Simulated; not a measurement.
## LaGa$_{2}$, one cell by several methods

```yaml
crystal:
  lattice:
    - [4.30920, -0.02155, -0.02155]
    - [-2.17326, 3.74265, -0.00789]
    - [-0.02213, -0.02213, 4.42510]
  atoms:
    - { symbol: La, position: [0.00000, 0.00000, 0.00000] }
    - { symbol: Ga, position: [0.66667, 0.33333, 0.50000] }
    - { symbol: Ga, position: [0.33333, 0.66667, 0.50000] }
```

Atoms are numbered in the order listed.

The conventional cell has a = 4.291 Å, b = 4.309 Å, c = 4.425 Å, α = 89.43°, β = 89.22°, γ = 60.43°. La (atom 1) is surrounded by 12 Ga at 3.30 to 3.35 Å. Around Ga (atom 2) lie 3 Ga at 2.48 to 2.50 Å.

The structure is an experimental refinement, used without relaxation. The listed cell was then made from it by scaling, straining or moving an atom.

No spin–orbit coupling, which matters for the heavy atoms here.

All numbers are computed: DFT, PBEsol, PAW with the program's default frozen-core files, scalar-relativistic; DFT, PBEsol, all-electron PAW with datasets made for the crystal, scalar-relativistic; DFT, PBEsol, all-electron LAPW, scalar-relativistic.

For PAW: a Γ-centred 11×11×9 k mesh, Fermi–Dirac smearing of 0.05 eV, cutoff 420 eV, no spin polarisation; the PAW files were made with PBE, and the program remakes their frozen cores for this functional. The crystal-made all-electron datasets (AE datasets) take a cutoff of 300 eV at this cell. LAPW targets a basis error of 0.5 meV/atom. The runs share mesh, smearing and spin set-up. Plane-wave (PAW) pressures include the program's estimate of the Pulay term.

Stress and pressure are positive in compression.

The change that made this cell: equal xy, yz and zx engineering shear strains of -1 %.

Spin–orbit coupling is left out, which moves gradients at and beside heavy atoms by some per cent and at worst by a factor of two.

In a metal, gradients converge slowly with the k mesh: the values move by tens of per cent from one mesh to another, at times in sign, so only the comparison on one mesh counts.

| quantity | PAW | AE datasets | LAPW |
| --- | --- | --- | --- |
| pressure (GPa) | -1.88 | -1.85 | -1.85 |
| stress xx (GPa) | -2.00 | -1.97 | -1.97 |
| stress zz (GPa) | -1.64 | -1.61 | -1.61 |
| stress yz (GPa) | 0.55 | 0.55 | 0.55 |
| stress xz (GPa) | 0.55 | 0.55 | 0.55 |
| stress xy (GPa) | 0.64 | 0.64 | 0.64 |
| force on Ga2, x (eV/Å) | -0.038 | -0.038 | -0.038 |
| largest principal field gradient Vzz at La1 (10²¹ V/m²) | 3.97 | 3.98 | – |

Timing: 3 timed runs behind this (inputs of 3 atoms) took 79 s to 10 min of wall time each, on one thread of Arm Neoverse V1. Launch command: `dft run input.yaml --threads 1 --pin off --max-ram 4096MiB --backend cpu --events-out ev --progress --plain --runs-dir out`. The hosts were shared, and the program was a development build.
